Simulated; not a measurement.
# CsH: further runs on the relaxed cell

One table from this session's results is given with a row withheld; the runs are named, their logs left out.

Method: DFT PBE, scalar-relativistic, plane waves, PAW.

1 further run of the same task is left out (set aside as unsound or not needed).

### Starting point

It takes space group Fm-3m (No. 225, cubic). The conventional cell has a = 6.433 Å, b = 6.433 Å, c = 6.433 Å, α = 90.00°, β = 90.00°, γ = 90.00°. Cs (site symmetry m-3m) is surrounded by 6 H at 3.22 Å. H (site symmetry m-3m) is surrounded by 6 Cs at 3.22 Å.

Coordinates:

```cif
data_structure
_symmetry_space_group_name_H-M 'P 1'
_symmetry_Int_Tables_number 1
_cell_length_a 4.5488
_cell_length_b 4.5488
_cell_length_c 4.5488
_cell_angle_alpha 60.000
_cell_angle_beta 60.000
_cell_angle_gamma 60.000
_cell_volume 66.56
loop_
_atom_site_label
_atom_site_type_symbol
_atom_site_fract_x
_atom_site_fract_y
_atom_site_fract_z
_atom_site_occupancy
Cs1 Cs 0.00000 0.00000 0.00000 1
H1 H 0.50000 0.50000 0.50000 1
```

This cell was relaxed beforehand with the same method: volume 33.28 Å³/atom, gap on the mesh 2.36 eV.

The first run:

File input.yaml:

```yaml
crystal:
  lattice:
    - [0.0, 3.2165043114, 3.2165043114]
    - [3.2165043114, 0.0, 3.2165043114]
    - [3.2165043114, 3.2165043114, 0.0]
  atoms:
    - { symbol: Cs, position: [0.0, 0.0, 0.0] }
    - { symbol: H, position: [0.5, 0.5, 0.5] }
basis:
  ecutwfc: 420
kpoints:
  mp_grid: { grid: [8, 8, 8] }
  band_path:
    path:
      - [[0.0, 0.0, 0.0], [0.5, 0.0, 0.5], [0.625, 0.25, 0.625]]
      - [[0.375, 0.375, 0.75], [0.0, 0.0, 0.0], [0.5, 0.5, 0.5], [0.5, 0.25, 0.75], [0.5, 0.0, 0.5]]
    npoints: 14
hamiltonian:
  xc: pbe
scf:
  occupations: { method: gaussian, width: 0.02 }
  n_extra_bands: 6
output:
  forces: true
  stress: true
  eigenvalues: true
  populations: true
  dos: { projected: true, de: 0.02, nscf_kmesh: { grid: [12, 12, 12] } }
  bader: true
```

Started as:

```console
> dft run input.yaml --threads 1 --pin off --max-ram 2560MiB --backend cpu --events-out ev --progress --plain --runs-dir out
```

Steps of the session up to this table: Electronic structure at the relaxed geometry; The cell under PBEsol; The cell under LDA; The cell under PBE+D3(BJ).

One of the session's tables, all rows but one given; the rest of the session is left out.

It belongs to the step «Relaxed cells side by side». 

```
functional  a (Å)  b (Å)  c (Å)  volume (Å³/atom)  gap on the mesh (eV)
       PBE  4.549  4.549  4.549             33.28                  2.36
    PBEsol  4.424  4.424  4.424             30.62                  2.07
       LDA      ?      ?      ?                 ?                     ?
PBE+D3(BJ)  4.466  4.466  4.466             31.49                  2.30
```

**Question.** Estimate the row for LDA.

**Answer.** a (Å): 4.317; b (Å): 4.317; c (Å): 4.317; volume (Å³/atom): 28.44; gap on the mesh (eV): 1.76. In the column «a (Å)» it is the lowest.

Wall-clock times with 2 atoms in the input, where recorded: PBE+D3(BJ) cell relaxation, 3.7 s; LDA cell relaxation, 3.9 s; PBEsol cell relaxation, 4.4 s; PBE single point, 9.5 s; PBE cell relaxation, 30 s. They ran on one thread of AMD EPYC 7571 or AMD EPYC 9R14 (Zen 4). Each time covers all that its run computed. The hosts were shared, so the times are rough. The program was a development build.
